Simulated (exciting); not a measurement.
**Sc: equation of state with PBE**

The system is Sc.

```xyz
1
Lattice="0.0000 2.2600 2.2600 2.2600 0.0000 2.2600 2.2600 2.2600 0.0000" Properties=species:S:1:pos:R:3 pbc="T T T"
Sc    0.0000    0.0000    0.0000
```

This isn't the form of Sc at room conditions, which is hcp.

```
Program                                  : exciting (release sodium)
Task                                     : equation of state
Functional                               : PBE
Potentials or basis                      : all-electron LAPW+lo, shipped species files, valence relativity iora*
rgkmax                                   : 9
k mesh                                   : 10 × 10 × 10
Occupations                              : fermi-dirac, width 0.05 eV
Spin                                     : no spin polarisation
gmaxvr (cutoff of density and potential) : 14 1/bohr
lmaxapw (and lmaxmat)                    : 10
lmaxvr                                   : 8
nempty                                   : 12
Valence relativity                       : iora*
Muffin-tin radii                         : Sc 2.0 bohr
```

```json
{
 "Equilibrium volume": "outside the volumes run"
}
```

Energy against volume, from the lowest point:
```csv
volume (Å³/atom),energy (meV/atom)
21.701,68.89
22.163,47.76
22.625,30.85
23.086,17.97
23.548,8.64
24.010,2.81
24.472,0.00
```

Caveat: the minimum lies near or beyond the end of the volumes run.
